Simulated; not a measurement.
**Sr$_{2}$NiWO$_{6}$: computed properties**

Method: DFT PBEsol, scalar-relativistic, plane waves, PAW.

Cutoff 420 eV; k points 8×8×8 on the computed 10-atom cell (Γ-centred); Gaussian smearing, width 0.02 eV; collinear spin from starting moments 0 0 1.71 0 0 0 0 0 0 0 μB.

The structure is relaxed at this level of theory with its symmetry kept. Whether it is the stable form of this composition wasn't checked.

Symmetry: I4/m, No. 87, tetragonal system. Conventional cell: a = 5.507 Å, b = 5.507 Å, c = 7.901 Å, α = 90.00°, β = 90.00°, γ = 90.00°. Sr (site symmetry -4) has 8 O at 2.57 to 2.75 Å as nearest neighbours. Ni (site symmetry 4/m) is surrounded by 6 O at 2.02 to 2.03 Å. W (site symmetry 4/m) has 6 O at 1.92 Å as nearest neighbours. O (site symmetry m) has 1 W at 1.92 Å and 1 Ni at 2.02 Å as nearest neighbours. Around O (site symmetry 4) lie 1 W at 1.92 Å and 1 Ni at 2.03 Å.

```json
{
 "Volume per atom": "11.98 Å³",
 "Formation energy from the elements' standard states (uncorrected)": "-2.389 eV/atom",
 "Kohn–Sham band gap": "0.79 eV, indirect from N to M (the valley at (0.036, 0.036, -0.036) lies within 0.03 eV, so the order isn't resolved)",
 "Löwdin character of the top 1 eV of the valence band": "Ni 3d 66 %, O 2p 29 %",
 "Löwdin character of the lowest 1 eV of the conduction band": "Ni 3d 70 %, O 2p 18 % (semilocal functionals without a Hubbard U place empty 3d levels too low)",
 "Electron masses at the edge by Cartesian direction of the standard setting (m_e; degenerate bands sorted by energy; no spin-orbit coupling)": "x: 0.47; y: 0.47; z: over 30",
 "Hole masses at the edge by Cartesian direction of the standard setting (m_e; degenerate bands sorted by energy; no spin-orbit coupling)": "x: 0.50; y: 0.57; z: 2.6",
 "Bulk modulus": "156 GPa",
 "Its pressure derivative": "5.0",
 "Bader charges (e)": "Sr (2 in the cell) 1.59, Ni (1 in the cell) 1.24, W (1 in the cell) 2.89, O (4 in the cell) -1.22, O (2 in the cell) -1.23",
 "Total moment": "2.00 μB per cell",
 "Site moments (μB; atoms counted from 1 over the whole cell)": "Ni (atom 3) 1.56, O (atom 5) 0.06, O (atom 6) 0.06, O (atom 7) 0.06, O (atom 8) 0.06, O (atom 9) 0.06, O (atom 10) 0.06"
}
```

Spin-orbit coupling is left out, which matters for the bands of heavy elements.

Only this magnetic start was tried.

Cost: 8 runs of about 37 core-minutes in all, on Intel Xeon Platinum 8488C (Sapphire Rapids) (shared hosts).